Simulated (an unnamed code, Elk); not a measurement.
# ZnPt (P4/mmm): two all-electron programs compared

```yaml
crystal:
  lattice:
    - [2.86400, 0.00000, 0.00000]
    - [0.00000, 2.86400, 0.00000]
    - [0.00000, 0.00000, 3.51000]
  atoms:
    - { symbol: Zn, position: [0.50000, 0.50000, 0.50000] }
    - { symbol: Pt, position: [0.00000, 0.00000, 0.00000] }
```

Cell and positions are as listed in the database, not relaxed. Both programs use PBEsol, scalar-relativistic bands, a 10×10×8 mesh for the density and a 16×16×12 mesh for the levels. Elk 11.2.3 with local patches: APW+lo, RKmax 7.5, extra and conduction local orbitals on the fine mesh. The unnamed code: LAPW with a basis error target of 1 meV/atom.

Problem. How do the interband spectra along x compare, as means of ε₂ over windows of 3 eV (independent particles; Gaussian lines of σ = 0.15 eV in the unnamed code, Lorentzian lines of half width 0.14 eV in Elk)?

Solution. 

```csv
window (eV),Elk,unnamed code,unnamed code/Elk
3 to 6,8.12,8.17,1.01
6 to 9,5.74,5.82,1.01
9 to 12,3.23,3.20,0.99
12 to 15,2.34,2.33,1.00
15 to 18,1.80,1.80,1.00
18 to 21,1.31,1.30,0.99
21 to 24,1.15,1.15,1.00
```

Lorentzian tails move some weight between windows, most of all next to a gap or a strong peak.

Problem. And the Drude plasma energy along x?

Solution. Elk's sum at the mesh points (smearing 0.14 eV) gives 6.63 eV, the unnamed code's at the mesh points (smearing 0.027 eV) 6.43 eV, and a sum over the unnamed code's slopes with each state quadratic over its cell 6.67 eV. Sums at mesh points hang on mesh and smearing, so their spread is mostly sampling and not basis.

Caveats: no spin-orbit coupling on heavy atoms; filled d bands lie too high at this level, so their transitions start too early; these sums move with the mesh, by several per cent and more for small sheets.

Wall time of the runs with 2 atoms in the input: PBEsol band structure in the unnamed code, 7 min on one thread of Arm Neoverse V1. The hosts were shared with other jobs. The unnamed code was a development build.
